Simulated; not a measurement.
# Ti3Sn (Pm-3m): notebook

The runs below take Ti3Sn through single point, equation of state, with LDA.

Program: an electronic-structure code. These are calculated values, not measurements. Logs are shortened: lines on timing, memory, paths and dates and some standing lists are left out, and cuts for length are marked.

## 1. The crystal as given

Symmetry: Pm-3m, No. 221, cubic system. The conventional cell has a = 4.157 Å, b = 4.157 Å, c = 4.157 Å, α = 90.00°, β = 90.00°, γ = 90.00°. Around Sn (site symmetry m-3m) lie 12 Ti at 2.94 Å. Ti (site symmetry 4/mmm) is surrounded by 4 Sn at 2.94 Å and 8 Ti at 2.94 Å.

Measurements of this composition are mostly on another form, of space group No. 194.

## 2. Single point, LDA, 16.88 Å³/atom (volume scaled by 0.94)

The input, input.yaml:

```yaml
crystal:
  lattice:
    - [4.0720697956, 0.0, 0.0]
    - [0.0, 4.0720697956, 0.0]
    - [0.0, 0.0, 4.0720697956]
  atoms:
    - { symbol: Sn, position: [0.0, 0.0, 0.0] }
    - { symbol: Ti, position: [0.0, 0.5, 0.5] }
    - { symbol: Ti, position: [0.5, 0.0, 0.5] }
    - { symbol: Ti, position: [0.5, 0.5, 0.0] }
hamiltonian:
  xc: lda
  pseudopotentials: { kind: paw }
kpoints:
  mp_grid: { grid: [7, 7, 7] }
scf:
  occupations: { method: fermi_dirac, width: 0.05 }
output:
  forces: true
  stress: true
  eigenvalues: true
```

Potentials or basis: built-in PAW.

Launch:

```console
$ dft run input.yaml --threads 2 --pin off --max-ram 5632MiB --backend cpu --events-out ev --progress --plain --runs-dir out
```

The program printed:

```text
Warning: RAYON_NUM_THREADS=2 ignored (pool sized by the plan → 2); use --threads N
Engine: dft, x86_64-unknown-linux-gnu
Pseudopotentials: kind: paw
Pseudopotential: Sn, paw, valence charge 14, recommended cutoff 420 eV (normal), Sn.paw
Pseudopotential: Ti, paw, valence charge 12, recommended cutoff 420 eV (normal), Ti.paw
Functional definition: SPW92
  exchange = slater_x
  correlation = pw_c
Crystal: 4 atoms, lattice volume = 67.522 Å³
Basis set: ecut = 420 eV, 1357 PW (Γ)
Bands: 30, of which v1, the nominal top of the filled ones, is band 25 counted from 1 (24 counted from 0)
Symmetry: 48 space group operations
Space group: Pm-3m (ITA 221), of the structure as read, at distance tolerance 4.1e-5 Å
k-points: 20 of 343
Non-local potential: Sn, projectors of the file, l = 0: 2, l = 1: 2, l = 2: 2, l = 3: 2
Non-local potential: Ti, projectors of the file, l = 0: 3, l = 1: 2, l = 2: 3, l = 3: 1
PAW form: soft (Blöchl's): semilocal exchange-correlation on the pseudo side does not see the compensation charge
PAW frozen core: Sn, regenerated for the run's functional, and the local potential with it (the file was generated under x = pbe(κ = 0.804, μ = 0.2195149727645171), c = pbe(β = 0.06672455060314922))
PAW frozen core: Ti, regenerated for the run's functional, and the local potential with it (the file was generated under x = pbe(κ = 0.804, μ = 0.2195149727645171), c = pbe(β = 0.06672455060314922))
PAW one-centre angular grid: Sn, 590 points (default); XC on 64 Gauss nodes
PAW one-centre angular grid: Ti, 590 points (default); XC on 64 Gauss nodes
Initial density: superposition of atomic densities (neutral atoms: chi_scale 0, normalization atom), corrected by the library's trained network
Initial wavefunctions: pseudopotential atomic-orbital guess
Functional: x = slater, c = lda
SCF iter   1: F=—  HF=-13231.783549 eV  |F-HF|=—  |Δ(HF+E_count)|=         —  Δρ=8.92e-3  dr2=4.37e-2  ethr=1.77e-3  ⟨swp⟩=5.4  Hψ=2516  notcnv=0
preconditioner: auto → Kerker (q_TF=auto, 2.595 Å⁻¹)  [metal: Δε(μ)=0.172 eV  Ē_g=10.970 eV  σ=0.050 eV  W_gap=0.50  n_scr=18 (ndim 8)  ℏωp=23.0 eV  f_vac=0.000  D(μ)=5.70/eV (n_scr^D=80)]
SCF iter   2: F=—  HF=-13231.774546 eV  |F-HF|=—  |Δ(HF+E_count)|=   9.00e-3  Δρ=3.98e-3  dr2=1.06e-2  ethr=8.74e-5  ⟨swp⟩=2.1  Hψ=944  notcnv=0
SCF iter   3: F=—  HF=-13231.772183 eV  |F-HF|=—  |Δ(HF+E_count)|=   2.36e-3  Δρ=8.69e-4  dr2=8.89e-4  ethr=2.11e-5  ⟨swp⟩=2.0  Hψ=763  notcnv=0
SCF iter   4: F=—  HF=-13231.771955 eV  |F-HF|=—  |Δ(HF+E_count)|=   2.28e-4  Δρ=1.60e-4  dr2=2.76e-5  ethr=1.78e-6  ⟨swp⟩=2.0  Hψ=769  notcnv=0
SCF iter   5: F=—  HF=-13231.771943 eV  |F-HF|=—  |Δ(HF+E_count)|=   1.12e-5  Δρ=2.25e-5  dr2=4.37e-7  ethr=5.52e-8  ⟨swp⟩=2.1  Hψ=840  notcnv=0
SCF iter   6: F=-13231.771943 eV  HF=-13231.771943 eV  |F-HF|=4.91e-9  |Δ(HF+E_count)|=   6.97e-9  Δρ=4.70e-6  dr2=7.35e-9  ethr=2.00e-10  ⟨swp⟩=7.0  Hψ=2453  notcnv=0
SCF 1 converged in 6 iterations: F = -13231.771943 eV  dr2 = 7.35e-9
SCF converged after 6 iterations
Free energy (F): -13231.771943 eV
Harris-Foulkes:  -13231.771943 eV  (|F-HF|=4.91e-9)
Internal energy: -13231.724787 eV  (E = F + TS)
E sigma→0 (E₀):  -13231.748365 eV
Entropy (-TS):   -0.047157 eV (-11.789 meV/atom)
Fermi energy:    14.807347 eV
--- Per-component energies (eV) ---
  E_band       = -436.595592
  E_kinetic    = 1014.653057
  E_local      = -2906.558668  (includes V_loc(G=0)·N_el)
  E_nonlocal   = 10.923428
  E_hartree    = 1394.776260
  E_xc         = -671.961970
  E_vxc        = -467.669851  (∫ρ·V_xc dr)
  E_paw        = -6996.443519  (= ΣΔE_a)
  E_vpaw       = -877.495920  (= ΣTr[D̂ρ^β])
  E_aug_tail   = 0.000303  (compensation charges beyond the density's cutoff)
  E_ewald      = -5078.516427
  E_core_change = 1.402749  (= ΣΔE_core)
  E_smearing   = -0.047157  (= −TS)
  E_closure    = -0.000000  (closes the sum)
  Σ components = -13231.771943   (vs F -13231.771943, Δ=0.00e0)
--- Forces (eV/Å), atoms counted from 1 ---
  atom   1  Sn     0.00000000    -0.00000000    -0.00000000
  atom   2  Ti     0.00000000    -0.00000000    -0.00000000
  atom   3  Ti     0.00000000    -0.00000000     0.00000000
  atom   4  Ti     0.00000000    -0.00000000     0.00000000
  max |Σ_I F_I| component: 7.78e-29 eV/Å
--- Stress (GPa, compression-positive) ---
       -0.501265       0.000000       0.000000
       -0.000000      -0.501265       0.000000
        0.000000       0.000000      -0.501265
  P = ⅓ Tr σ = -0.5013 GPa (-5.013 kbar)
--- Band table (eV; the first three rows and the last of 20) ---
  k-point 0: bands = ["-41.3181", "-41.1727", "-41.1727", "-18.0961", "-18.0961", "-18.0961", "-17.8540", "-17.8540", "-17.8540", "-17.5152", "-17.5152", "-17.5152", "-6.1681", "-6.1681", "-6.1649", "-6.1649", "-6.1649", "4.8840", "11.5992", "12.8835", "12.8835", "13.5538", "13.5538", "13.5538", "14.4915", "14.4915", "14.4915", "16.3820", "16.3820", "16.3820"]
  k-point 1: bands = ["-41.3117", "-41.1791", "-41.1726", "-18.0824", "-18.0824", "-18.0780", "-17.8592", "-17.8592", "-17.8567", "-17.5398", "-17.5248", "-17.5248", "-6.1653", "-6.1646", "-6.1620", "-6.1620", "-6.1615", "5.0663", "11.5955", "12.3086", "13.0651", "13.3185", "13.3185", "13.6202", "14.5831", "14.5831", "14.6779", "16.2606", "16.6907", "16.6907"]
  k-point 2: bands = ["-41.2944", "-41.1962", "-41.1724", "-18.0466", "-18.0466", "-18.0301", "-17.8755", "-17.8755", "-17.8628", "-17.6024", "-17.5470", "-17.5470", "-6.1639", "-6.1591", "-6.1554", "-6.1554", "-6.1468", "5.5645", "10.5846", "12.3431", "12.9158", "12.9158", "13.5571", "13.7927", "14.8331", "14.8331", "15.0065", "15.9679", "16.8823", "16.8823"]
  k-point 19: bands = ["-41.2248", "-41.2176", "-41.2176", "-18.1351", "-18.1274", "-18.1274", "-18.0881", "-17.6959", "-17.6959", "-17.6914", "-17.4594", "-17.4594", "-6.1723", "-6.1723", "-6.1722", "-6.1199", "-6.1199", "6.9165", "11.5856", "12.0486", "12.0486", "13.0874", "13.0874", "13.2712", "15.2220", "15.2220", "15.2928", "15.3758", "16.4842", "16.4842"]
```

Wall time 1.3 s (2 threads of AMD EPYC 7R43 (Zen 3), shared host); peak memory 0.41 GiB.

What came out:

```yaml
Free_energy: -13231.7719 eV
Pressure: -0.5 GPa
Band_gap_on_the_k_mesh: none (metal or under the smearing width)
```

Caveat: the PAW data sets come from PBE, with cores solved anew for the run's functional, which leaves a small shift of forces and pressure.

## 3. Single point, LDA, 17.24 Å³/atom (volume scaled by 0.96)

input.yaml: that of step 2 with these lines changed.

```diff
@@ -2,5 +2,5 @@
   lattice:
-    - [4.0720697956, 0.0, 0.0]
-    - [0.0, 4.0720697956, 0.0]
-    - [0.0, 0.0, 4.0720697956]
+    - [4.1007472883, 0.0, 0.0]
+    - [0.0, 4.1007472883, 0.0]
+    - [0.0, 0.0, 4.1007472883]
   atoms:
```

Potentials or basis: built-in PAW.

Launch:

```console
$ dft run input.yaml --threads 2 --pin off --max-ram 5632MiB --backend cpu --events-out ev --progress --plain --runs-dir out
```

Run time: 1.9 s. Hardware: 2 threads of AMD EPYC 7R43 (Zen 3), shared host; peak memory 0.41 GiB.

The run converged. Its results:

- Free energy: -13231.7555 eV
- Pressure: -3.1 GPa
- Band gap on the k mesh: none (metal or under the smearing width)

Caveat: the PAW data sets come from PBE, with cores solved anew for the run's functional, which leaves a small shift of forces and pressure.

## 4. Single point, LDA, 17.60 Å³/atom (volume scaled by 0.98)

input.yaml: that of step 3 with these lines changed.

```diff
@@ -2,5 +2,5 @@
   lattice:
-    - [4.1007472883, 0.0, 0.0]
-    - [0.0, 4.1007472883, 0.0]
-    - [0.0, 0.0, 4.1007472883]
+    - [4.1290291978, 0.0, 0.0]
+    - [0.0, 4.1290291978, 0.0]
+    - [0.0, 0.0, 4.1290291978]
   atoms:
```

Launch:

```console
$ dft run input.yaml --threads 2 --pin off --max-ram 5632MiB --backend cpu --events-out ev --progress --plain --runs-dir out
```

Run time: 1.9 s. Hardware: 2 threads of AMD EPYC 7R43 (Zen 3), shared host; peak memory 0.42 GiB.

The run converged. Its results:

```yaml
Free_energy: -13231.7168 eV
Pressure: -5.5 GPa
Band_gap_on_the_k_mesh: none (metal or under the smearing width)
```

Caveat: the PAW data sets come from PBE, with cores solved anew for the run's functional, which leaves a small shift of forces and pressure.

## 5. Single point, LDA, 17.96 Å³/atom

input.yaml: that of step 4 with these lines changed.

```diff
@@ -2,5 +2,5 @@
   lattice:
-    - [4.1290291978, 0.0, 0.0]
-    - [0.0, 4.1290291978, 0.0]
-    - [0.0, 0.0, 4.1290291978]
+    - [4.15692889, 0.0, 0.0]
+    - [0.0, 4.15692889, 0.0]
+    - [0.0, 0.0, 4.15692889]
   atoms:
```

Launch:

```console
$ dft run input.yaml --threads 2 --pin off --max-ram 5632MiB --backend cpu --events-out ev --progress --plain --runs-dir out
```

Wall time 2 s (2 threads of AMD EPYC 7R43 (Zen 3), shared host); peak memory 0.42 GiB.

The run converged. Its results:

```
Free energy            : -13231.6581 eV
Pressure               : -7.6 GPa
Band gap on the k mesh : none (metal or under the smearing width)
```

Caveat: the PAW data sets come from PBE, with cores solved anew for the run's functional, which leaves a small shift of forces and pressure.

## 6. Single point, LDA, 18.32 Å³/atom (volume scaled by 1.02)

input.yaml: that of step 5 with these lines changed.

```diff
@@ -2,5 +2,5 @@
   lattice:
-    - [4.15692889, 0.0, 0.0]
-    - [0.0, 4.15692889, 0.0]
-    - [0.0, 0.0, 4.15692889]
+    - [4.1844590227, 0.0, 0.0]
+    - [0.0, 4.1844590227, 0.0]
+    - [0.0, 0.0, 4.1844590227]
   atoms:
```

Potentials or basis: built-in PAW.

Launch:

```console
$ dft run input.yaml --threads 2 --pin off --max-ram 5632MiB --backend cpu --events-out ev --progress --plain --runs-dir out
```

Wall time 2 s (2 threads of AMD EPYC 7R43 (Zen 3), shared host); peak memory 0.39 GiB.

The run converged. Its results:

```
Free energy            : -13231.5814 eV
Pressure               : -9.5 GPa
Band gap on the k mesh : none (metal or under the smearing width)
```

Caveat: the PAW data sets come from PBE, with cores solved anew for the run's functional, which leaves a small shift of forces and pressure.

## 7. Single point, LDA, 18.68 Å³/atom (volume scaled by 1.04)

input.yaml: that of step 6 with these lines changed.

```diff
@@ -2,5 +2,5 @@
   lattice:
-    - [4.1844590227, 0.0, 0.0]
-    - [0.0, 4.1844590227, 0.0]
-    - [0.0, 0.0, 4.1844590227]
+    - [4.2116315959, 0.0, 0.0]
+    - [0.0, 4.2116315959, 0.0]
+    - [0.0, 0.0, 4.2116315959]
   atoms:
```

Launch:

```console
$ dft run input.yaml --threads 2 --pin off --max-ram 5632MiB --backend cpu --events-out ev --progress --plain --runs-dir out
```

Run time: 1.4 s. Hardware: 2 threads of AMD EPYC 7R43 (Zen 3), shared host; peak memory 0.41 GiB.

The run converged. Its results:

| Item | Value |
| --- | --- |
| Free energy | -13231.4885 eV |
| Pressure | -11.2 GPa |
| Band gap on the k mesh | none (metal or under the smearing width) |

Caveat: the PAW data sets come from PBE, with cores solved anew for the run's functional, which leaves a small shift of forces and pressure.

## 8. Single point, LDA, 19.04 Å³/atom (volume scaled by 1.06)

input.yaml: that of step 7 with these lines changed.

```diff
@@ -2,5 +2,5 @@
   lattice:
-    - [4.2116315959, 0.0, 0.0]
-    - [0.0, 4.2116315959, 0.0]
-    - [0.0, 0.0, 4.2116315959]
+    - [4.2384579981, 0.0, 0.0]
+    - [0.0, 4.2384579981, 0.0]
+    - [0.0, 0.0, 4.2384579981]
   atoms:
```

Launch:

```console
$ dft run input.yaml --threads 2 --pin off --max-ram 5632MiB --backend cpu --events-out ev --progress --plain --runs-dir out
```

It took 2.2 s on 2 threads of AMD EPYC 7R43 (Zen 3), shared host; peak memory 0.41 GiB.

The run converged. Its results:

```
Free energy            : -13231.3811 eV
Pressure               : -12.7 GPa
Band gap on the k mesh : none (metal or under the smearing width)
```

Caveat: the PAW data sets come from PBE, with cores solved anew for the run's functional, which leaves a small shift of forces and pressure.

## 9. Equation of state, LDA

Potentials or basis: built-in PAW.

No new run: the results of the series are fitted here.

What came out:

```
Equilibrium volume : 16.82 Å³/atom (rough: see the caveat)
Bulk modulus       : 132 GPa (rough)
```

Energy against volume, from the lowest point:
```tsv
volume (Å³/atom)	energy (meV/atom)
16.881	0.00
17.240	4.11
17.599	13.77
17.958	28.46
18.317	47.63
18.676	70.85
19.035	97.70
```

Caveat: the minimum lies near or beyond the end of the volumes run.
